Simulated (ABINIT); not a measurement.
The system is SnS2 (Berndtite-2T).

```
Sn S
1.0
     3.63900    0.00000    0.00000
    -1.81950    3.15147    0.00000
     0.00000    0.00000    5.86800
Sn S
1 2
Direct
  0.00000 0.00000 0.00000
  0.66667 0.33333 0.75000
  0.33333 0.66667 0.25000
```

```yaml
Program: ABINIT 10.8.3 (patched build)
Task: relaxation of cell and atoms
Functional: PBEsol
Potentials_or_basis: PseudoDojo NC SR PBEsol v0.4.1 standard
Cutoff: 980 eV
k_mesh: 6 × 6 × 4
Occupations: fermi-dirac, width 0.05 eV
Spin: no spin polarisation
```

At the start: pressure 1.5 GPa; volume 22.43 Å³/atom.

Problem. How do energy, volume and symmetry change on relaxing?

Solution. Over 14 steps the energy falls by 2.5 meV/atom and the volume is 23.38 Å³/atom (+4.2 %); space group P-3m1 (No. 164, to 0.05 Å).

Step by step:
```tsv
step	energy change (eV)	largest force (eV/Å)	pressure (GPa)	volume (Å³)
1	0.0000	0.1343	1.49	67.30
2	-0.0027	0.0735	1.03	67.60
3	-0.0051	0.0489	0.10	68.28
4	-0.0052	0.0508	0.06	68.33
5	-0.0056	0.0417	-0.10	68.65
6	-0.0058	0.0220	-0.09	68.78
7	-0.0059	0.0013	-0.02	68.86
8	-0.0060	0.0190	0.05	68.92
9	-0.0063	0.0421	0.17	69.08
10	-0.0068	0.0556	0.25	69.39
11	-0.0072	0.0436	0.22	69.82
12	-0.0074	0.0148	0.09	70.13
13	-0.0074	0.0018	0.01	70.17
14	-0.0074	0.0001	0.00	70.15
```

Final structure:
```yaml
crystal:
  lattice:
    - [3.65763, 0.00000, 0.00000]
    - [-1.82881, 3.16760, 0.00000]
    - [0.00000, 0.00000, 6.05510]
  atoms:
    - { symbol: Sn, position: [0.00000, 0.00000, 0.00000] }
    - { symbol: S, position: [0.66667, 0.33333, 0.75647] }
    - { symbol: S, position: [0.33333, 0.66667, 0.24353] }
```

Caveat: this functional lacks dispersion, which binds the layers, so the pressure and a relaxed spacing across them are unreliable.

Cost: the PBEsol cell relaxation behind this (3 atoms in its input) took 5 min on 4 MPI ranks of Arm Neoverse V2. Command: `mpirun --bind-to none -np 4 abinit run.abi > log 2>&1`. The host was shared with other jobs.
